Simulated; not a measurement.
## Ta under changes of volume

One of the cells (18.010 Å³/atom); the others are scaled copies at fixed shape and fractional positions:

```
CELL_PARAMETERS angstrom
-1.65128 1.65128 1.65128
1.65128 -1.65128 1.65128
1.65128 1.65128 -1.65128
ATOMIC_POSITIONS crystal
Ta 0.00000 0.00000 0.00000
```

```yaml
Program: an electronic-structure code
Functional: r2SCAN
Potentials_or_basis: all-electron LAPW, scalar-relativistic
Cutoff: 262 eV (chosen from the basis error)
Basis_error_allowed: 0.001 eV/atom
k_mesh: 11 × 11 × 11
Occupations: fermi-dirac, width 0.05 eV
Spin: no spin polarisation
```

```csv
volume (Å³/atom),energy over the lowest point (meV/atom),pressure (GPa)
16.930,41.95,13.8
17.290,17.54,8.6
17.650,3.96,4.1
18.010,0.00,-0.1
18.371,4.69,-3.8
18.731,?,?
19.091,37.50,-10.5
```

Question: What does the run at 18.731 Å³/atom give?

Answer: Energy over the lowest point 17.40 meV/atom; pressure -7.3 GPa.

Worked out: A Birch-Murnaghan fit of order 3 (a polynomial in V^(-2/3)) to the other rows has its minimum at 17.99 Å³/atom with B0 = V·E''(V) = 196 GPa and B' = 3.9. It gives 17.51 meV/atom at 18.731 Å³/atom, against the run's 17.40, and -dE/dV = -7.3 GPa, against -7.3.

Energies are extrapolated to zero smearing.

The runs don't all hold the same shells in valence.

Run times: 7 timed runs behind this (r2SCAN single point) needed 6.2 to 9.1 s of wall time each (median 7.4 s), on one thread of Intel Xeon Platinum 8488C (Sapphire Rapids). Launch command: `dft run input.yaml --threads 1 --pin off --max-ram 3072MiB --backend cpu --events-out ev --progress --plain --runs-dir out`. The hosts were shared, and the program was a development build.
